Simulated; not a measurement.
The system is Sr2CuO3.

```
Sr Cu O
1.0
    -1.74250    1.95600    6.34400
     1.74250   -1.95600    6.34400
     1.74250    1.95600   -6.34400
Sr Cu O
2 1 3
Direct
  0.85240 0.35240 0.50000
  0.14760 0.64760 0.50000
  0.50000 0.00000 0.50000
  0.00000 0.00000 0.00000
  0.65400 0.15400 0.50000
  0.34600 0.84600 0.50000
```

```yaml
Program: an electronic-structure code
Task: relaxation of cell and atoms
Functional: BLYP
Dispersion: D4
Potentials_or_basis: built-in PAW
Cutoff: "420 eV (not typed: the program's choice for these potentials)"
k_mesh: 10 × 10 × 10
Occupations: fermi-dirac, width 0.05 eV
Spin: no spin polarisation
```

At the start: volume 14.41 Å³/atom.

How do energy, volume and symmetry change on relaxing?

It ends after 8 steps and the volume is 14.77 Å³/atom (+2.4 %); space group Immm (No. 71, to 0.05 Å).

Step by step:
| step | energy change (eV) | largest force (eV/Å) | volume (Å³) |
| --- | --- | --- | --- |
| 1 | 0.0000 | 0.3057 | 86.49 |
| 2 | 0.0005 | 0.2495 | 89.20 |
| 3 | -0.0174 | 0.0620 | 88.70 |
| 4 | -0.0184 | 0.0281 | 88.55 |
| 5 | -0.0189 | 0.0053 | 88.49 |
| 6 | -0.0265 | 0.0050 | 88.49 |
| 7 | -0.0262 | 0.0018 | 88.61 |
| 8 | -0.0266 | 0.0018 | 88.61 |

Final structure:
```
Sr Cu O
1.0
    -1.75774    1.98587    6.34602
     1.75774   -1.98587    6.34602
     1.75774    1.98587   -6.34602
Sr Cu O
2 1 3
Direct
  0.85256 0.35256 0.50000
  0.14744 0.64744 0.50000
  0.50000 0.00000 0.50000
  0.00000 0.00000 0.00000
  0.65544 0.15544 0.50000
  0.34456 0.84456 0.50000
```

Caveat: the plane-wave basis is chosen anew once the cell has moved, so the energies of steps on either side of that aren't comparable; the pressure holds a Pulay correction of +0.5 GPa for the finite cutoff; the run has no spin polarisation; the PAW data sets come from PBE, with cores solved anew for the run's functional, which leaves a small shift of forces and pressure.

Timing: the BLYP+D4 cell relaxation behind this (6 atoms in its input) took 2 min on 2 threads of Arm Neoverse V1, with a peak memory of 0.65 GiB. The command was `dft run input.yaml --threads 2 --pin off --max-ram 5120MiB --backend cpu --events-out ev --progress --plain --runs-dir out`. The host was shared, and the program was a development build.
